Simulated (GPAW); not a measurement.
A run of GPAW 26.7.0 is set up as follows.

Contents of run.py:

```python
from ase import Atoms
from ase.filters import FrechetCellFilter
from ase.io import write
from ase.optimize import BFGS
from ase.units import GPa
from gpaw import GPAW, PW, setup_paths

setup_paths.insert(0, '.')

atoms = Atoms(['Ti', 'O'],
              cell=[[3.031, 0.0, 0.0],
                    [-1.5155, 2.6249229989, 0.0],
                    [0.0, 0.0, 3.2377]],
              scaled_positions=[[0.6666666667, 0.3333333333, 0.0],
                                [0.0, 0.0, 0.5]],
              pbc=True)

calc = GPAW(mode=PW(800),
            xc='PBEsol',
            kpts={'size': (7, 7, 6), 'gamma': True},
            occupations={'name': 'fermi-dirac', 'width': 0.05},
            nbands=19,
            convergence={'density': 1e-05, 'forces': 0.0001},
            maxiter=150,
            txt='gpaw.txt')
atoms.calc = calc
opt = BFGS(FrechetCellFilter(atoms, scalar_pressure=30 * GPa), trajectory='relax.traj', logfile='-')
done = opt.run(fmax=0.02, steps=60)
calc.write('gs.gpw')
write('result.traj', atoms)
print('Converged:', done)
print('Cell:', atoms.cell.cellpar().round(4))
print('Volume:', round(atoms.get_volume(), 4))
print(atoms.get_scaled_positions().round(5))
```

Potentials or basis: PAW data sets generated in the run's folder for this functional, pw.

Command:

```console
$ gpaw-setup -f PBEsol O Ti
$ OMP_NUM_THREADS=1 python run.py
```

Task: Predict the relaxed cell.

Result: a = 2.699 Å, b = 2.699 Å, c = 2.731 Å, α = 90.00°, β = 90.00°, γ = 120.00°.

Task: Predict the relaxed volume.

Result: 8.61 Å³/atom.

Step by step:
| step | energy change (eV) | largest force (eV/Å) | pressure (GPa) | volume (Å³) |
| --- | --- | --- | --- | --- |
| 1 | 0.0000 | 0.0000 | -40.29 | 25.76 |
| 2 | -0.6935 | 0.0000 | -32.29 | 22.82 |
| 3 | -1.1301 | 0.0000 | 17.46 | 17.81 |
| 4 | -0.9969 | 0.0000 | 35.21 | 16.98 |
| 5 | -1.0411 | 0.0000 | 30.31 | 17.19 |
| 6 | -1.0452 | 0.0000 | 29.95 | 17.21 |
| 7 | -1.0493 | 0.0000 | 29.80 | 17.23 |

Caveat: the real-space grid changes only in steps as the cell moves; the volume moved by over 15 % at a fixed basis, so the end points are rough.

The PBEsol cell relaxation behind this (2 atoms in its input) took 62 s (wall time) on one thread of Arm Neoverse V2. The host was shared with other jobs.
